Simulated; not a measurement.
The calculation used DFT PBE, scalar-relativistic, plane waves, PAW. Settings: cutoff 420 eV, Γ-centred meshes spaced at most about 0.3 Å⁻¹ (2π included), Gaussian smearing. No spin polarisation.

These are static total energies at zero pressure.

Question: Order these relaxed structures of BiBr3 by energy, lowest first, with the energy over the lowest of them.
A. Space group P31m (No. 157), trigonal, a = 7.583 Å, c = 3.878 Å. Around Bi lie 6 Br at 2.85–3.00 Å; Br has 2 Bi at 2.85–3.00 Å.
B. Space group C2/m (No. 12), monoclinic, a = 7.396 Å, b = 12.829 Å, c = 7.700 Å, β = 108.3°. Around Bi lie 6 Br at 2.91 Å; Br on a site of symmetry m has 2 Bi at 2.91 Å; Br on a site of symmetry 1 is surrounded by 2 Bi at 2.91 Å.
C. Space group P42_12 (No. 90), tetragonal, a = 7.804 Å, c = 5.998 Å. Around Bi lie 1 Br at 2.66 Å, 4 Br at 2.90 Å and 1 Br at 3.34 Å; Br on a site of symmetry 2 is surrounded by 2 Bi at 2.90 Å; around Br on a site of symmetry 4 lie 1 Bi at 2.66 Å and 1 Bi at 3.34 Å.

Answer: B (0 meV/atom), A (69 meV/atom), C (108 meV/atom). Counting Br atoms around Bi (those within 1.25 times the shortest such distance or 1.15 times the sum of covalent radii, 1.27 where that leaves under three; a plus sign parts nearer from farther groups): B has Bi 6; A has Bi 6; C has Bi 1+4. Origin: A and C, invented; B, reached from a cell as deposited in COD, among other starts.

No dispersion correction is applied, so the spacing and binding between layers, chains or molecules are poorly described (C2/m, P31m), and this can change margins and order among such cells. These runs have no spin–orbit coupling, which can matter for Bi. Cells relaxed within their symmetry can be saddle points. Some candidate types were left out of the draw beforehand, so a known form may be missing.
